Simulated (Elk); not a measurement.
**Moving the volume of the cell in PtPd**

The structure is trigonal, space group R-3m (No. 166). The conventional cell has a = 2.767 Å, b = 2.767 Å, c = 13.681 Å, α = 90.00°, β = 90.00°, γ = 120.00°. Pt (site symmetry -3m) has 6 Pt at 2.77 Å and 6 Pd at 2.78 Å as nearest neighbours. Around Pd (site symmetry -3m) lie 6 Pd at 2.77 Å and 6 Pt at 2.78 Å.

The cell comes from a database or a generator and needn't be the stable form of this composition.

Kept alike: task band structure; functional PBEsol; k mesh 11 × 11 × 11; occupations fermi-dirac, width 0.05 eV; no spin polarisation. Program: Elk, all-electron APW+lo. The mesh is that of the run's cell of 2 atoms. No spin-orbit coupling.

| volume of cell, f (times the cell shown) | free energy over the lowest row (meV/atom) |
| --- | --- |
| 0.85 | 241.25 |
| 0.9 | 70.45 |
| 0.95 | 0.00 |
| 1 | 2.12 |
| 1.05 | 56.88 |
| 1.1 | 147.19 |

The cell shown is the unstrained one; x, y and z are its Cartesian axes; atoms keep their fractions. For a metal such a mesh leaves the last digits unconverged.

Question: What does the volume of the cell change here?

Answer: The free energy is lowest at 0.95, and 241.25 meV an atom higher at 0.85.

Cost: 6 timed runs behind this (PBEsol band structure; inputs of 2 atoms) took 1.9 to 2.3 min of wall time each (median 2.1 min), on 2 threads of Arm Neoverse V2. Launch command: `OMP_NUM_THREADS=2 elk`. The hosts were shared with other jobs, which can slow a run.
